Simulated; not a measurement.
The system is Ga2O3.

```
Ga O
1.0
     2.58793    1.46547    4.36517
    -2.35919    1.54186    4.21337
     0.18053   -3.38036    4.40910
Ga O
4 6
Direct
  0.32497 0.37031 0.35198
  0.14725 0.14440 0.13974
  0.64084 0.65814 0.63337
  0.84656 0.85934 0.85638
  0.55723 0.95958 0.24782
  0.24925 0.55421 0.94763
  0.95847 0.24755 0.54997
  0.44957 0.04090 0.75391
  0.74629 0.43623 0.08054
  0.07956 0.72935 0.43867
```

* Program: an electronic-structure code
* Task: relaxation of cell and atoms
* Functional: r2SCAN
* Dispersion: D3(BJ)
* Potentials or basis: built-in PAW
* Cutoff: 500 eV (not typed: the program's choice for these potentials)
* k mesh: 7 × 7 × 6
* Occupations: fermi-dirac, width 0.05 eV
* Spin: no spin polarisation

At the start: volume 10.44 Å³/atom.

Where does the relaxation end?

It ends after 6 steps and the volume is 9.57 Å³/atom (-8.3 %); space group R-3c (No. 167, to 0.05 Å).

Step by step:
| step | energy change (eV) | largest force (eV/Å) | volume (Å³) |
| --- | --- | --- | --- |
| 1 | 0.0000 | 4.8453 | 104.41 |
| 2 | -1.3746 | 2.9869 | 100.98 |
| 3 | -2.2546 | 1.2033 | 97.26 |
| 4 | -2.4133 | 0.0850 | 95.75 |
| 5 | -2.4161 | 0.0032 | 95.69 |
| 6 | -2.4099 | 0.0029 | 95.69 |

Final structure:
```cif
data_structure
_symmetry_space_group_name_H-M 'P 1'
_symmetry_Int_Tables_number 1
_cell_length_a 5.3104
_cell_length_b 5.3099
_cell_length_c 5.3106
_cell_angle_alpha 55.851
_cell_angle_beta 55.846
_cell_angle_gamma 55.846
_cell_volume 95.69
loop_
_atom_site_label
_atom_site_type_symbol
_atom_site_fract_x
_atom_site_fract_y
_atom_site_fract_z
_atom_site_occupancy
Ga1 Ga 0.35544 0.35541 0.35540 1
Ga2 Ga 0.14460 0.14460 0.14460 1
Ga3 Ga 0.64458 0.64461 0.64460 1
Ga4 Ga 0.85542 0.85541 0.85542 1
O1 O 0.55359 0.94635 0.25002 1
O2 O 0.25000 0.55361 0.94639 1
O3 O 0.94637 0.24999 0.55363 1
O4 O 0.44638 0.05362 0.75000 1
O5 O 0.75002 0.44638 0.05359 1
O6 O 0.05359 0.75002 0.44635 1
```

Caveat: the plane-wave basis is chosen anew once the cell has moved, so the energies of steps on either side of that aren't comparable; the PAW data sets come from PBE, with cores solved anew for the run's functional, which leaves a small shift of forces and pressure; the dispersion damping was fitted for another functional or another form of the correction.

Time and hardware: the r2SCAN+D3(BJ) cell relaxation behind this (10 atoms in its input) took 6.2 min of wall time on 4 threads of Arm Neoverse V1, with a peak memory of 1.2 GiB. The command was `dft run input.yaml --threads 4 --pin off --max-ram 11264MiB --backend cpu --events-out ev --progress --plain --runs-dir out`. The host was shared with other jobs. The program was a development build.
